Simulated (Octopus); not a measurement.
CsH under changes of volume

One of the cells (32.401 Å³/atom); the others are scaled copies at fixed shape and fractional positions:

```
CELL_PARAMETERS angstrom
0.00000 3.18800 3.18800
3.18800 0.00000 3.18800
3.18800 3.18800 0.00000
ATOMIC_POSITIONS crystal
Cs 0.00000 0.00000 0.00000
H 0.50000 0.50000 0.50000
```

| Item | Value |
| --- | --- |
| Program | Octopus 16.4 |
| Functional | PBEsol |
| Potentials or basis | pseudodojo_pbesol (PseudoDojo 0.4, PBEsol) |
| Grid spacing | 0.141 Å |
| k mesh | 7 × 7 × 7 |
| Occupations | fermi-dirac, width 0.05 eV |
| Spin | no spin polarisation |

| volume (Å³/atom) | energy over the lowest point (meV/atom) | gap on the mesh (eV) |
| --- | --- | --- |
| 30.457 | 0.00 | 2.34 |
| 31.105 | ? | ? |
| 31.753 | 1.13 | 2.39 |
| 32.401 | 2.99 | 2.41 |
| 33.049 | 4.98 | 2.43 |
| 33.697 | 7.87 | 2.45 |
| 34.345 | 11.69 | 2.46 |

What does the run at 31.105 Å³/atom give?

Energy over the lowest point 0.17 meV/atom; gap on the mesh 2.37 eV.

Worked out: A Birch-Murnaghan fit of order 3 (a polynomial in V^(-2/3)) to the other rows has its minimum at 30.29 Å³/atom, just outside them, with B0 = V·E''(V) = 4.9 GPa (rough, since the energies scatter). It gives 0.35 meV/atom at 31.105 Å³/atom, against the run's 0.17. A straight line through the other rows of the gap, of slope 1.02 eV per unit of ln V (its deformation potential), gives 2.37 eV, against the run's 2.37.

Energies are extrapolated to zero smearing.

Caveats: spin-orbit coupling is left out, which moves the levels of the heavy elements; an odd mesh through Γ misses points on the zone boundary, where band edges often lie.

Run times: 7 timed runs behind this (PBEsol equation of state; inputs of 2 atoms) took 3.4 to 3.6 min of wall time each (median 3.6 min), on one thread of Arm Neoverse V1. Launch command: `OMP_NUM_THREADS=1 octopus > out.log`. The hosts were shared, so the times are rough.
